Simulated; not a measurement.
Input deck for the program, then the block of the output on the nuclei.

The cell is a computed structure from the Materials Project (it need not be an observed phase), taken as it stands.

```yaml
crystal:
  lattice:
    - [6.6087392105, 0.0, 0.0]
    - [0.0, 6.65954238, 0.0]
    - [-2.5827482587, 0.0, 7.848229828]
  atoms:
    - { symbol: Sr, position: [0.2836712, 0.75, 0.95180912] }
    - { symbol: Sr, position: [0.7163288, 0.25, 0.04819088] }
    - { symbol: Sr, position: [0.2248299, 0.75, 0.42926377] }
    - { symbol: Sr, position: [0.7751701, 0.25, 0.57073623] }
    - { symbol: Si, position: [0.72130103, 0.75, 0.7968462] }
    - { symbol: Si, position: [0.27869897, 0.25, 0.2031538] }
    - { symbol: S, position: [0.88645343, 0.75, 0.06157594] }
    - { symbol: S, position: [0.11354657, 0.25, 0.93842406] }
    - { symbol: S, position: [0.91690048, 0.75, 0.63566798] }
    - { symbol: S, position: [0.08309952, 0.25, 0.36433202] }
    - { symbol: S, position: [0.51038414, 0.50196672, 0.7372482] }
    - { symbol: S, position: [0.48961586, 0.00196672, 0.2627518] }
    - { symbol: S, position: [0.48961586, 0.49803328, 0.2627518] }
    - { symbol: S, position: [0.51038414, 0.99803328, 0.7372482] }
kpoints:
  mp_grid: { grid: [5, 4, 4] }
scf:
  occupations: { method: fermi_dirac, width: 0.02 }
hamiltonian:
  xc: pbe
  pseudopotentials: { kind: paw }
output:
  forces: true
  stress: true
  populations: true
  efg:
    quadrupole_moments_barn: { Sr: 0.305, S: -0.0694 }
    contact_densities: true
```

```sh
dft run input.yaml --threads 1 --pin off --max-ram 2560MiB --backend cpu --events-out ev --progress --plain --runs-dir out
```

Of the output, the block on the nuclei alone is shown; the set-up, the SCF iterations, energies, forces and stress are cut. One atom of each set with nearly equal values is shown.

```
--- PAW observables at the nuclei: V_zz in 10²¹ V/m², potentials from the cell's mean, atoms counted from 1 ---
  atom   1  Sr V_zz =    -4.105804   η = 0.6012   by run symmetry: allowed   C_q = -30.2798 MHz
            electrostatic potential = -5506.961845 V   contact ρ = 401064.221891 e/Å³
  atom   3  Sr V_zz =    -2.223500   η = 0.7373   by run symmetry: allowed   C_q = -16.3980 MHz
            electrostatic potential = -5506.326327 V   contact ρ = 401063.014362 e/Å³
  atom   5  Si V_zz =    +0.356666   η = 0.2275   by run symmetry: allowed
            electrostatic potential = -1356.927916 V   contact ρ = 12807.710052 e/Å³
  atom   7  S  V_zz =   +10.640336   η = 0.1305   by run symmetry: allowed   C_q = -17.8554 MHz
            electrostatic potential = -1633.232083 V   contact ρ = 19765.936451 e/Å³
  atom   9  S  V_zz =   +10.393950   η = 0.3019   by run symmetry: allowed   C_q = -17.4419 MHz
            electrostatic potential = -1633.116307 V   contact ρ = 19765.403153 e/Å³
  atom  11  S  V_zz =    +8.620693   η = 0.0766   by run symmetry: allowed   C_q = -14.4663 MHz
            electrostatic potential = -1633.206684 V   contact ρ = 19766.478361 e/Å³
```

Hardware: 1 thread of Arm Neoverse V2 (aarch64; 32 cores open to the job, memory cap 2.5 GiB, no GPU), a shared host with a load of 0.7 a core. Wall time 68 s, CPU time 68 s, peak memory 0.83 GiB.

Without spin–orbit coupling (the program notes it for Sr) the gradients can shift by some per cent, and by up to a factor of two, as the program warns.
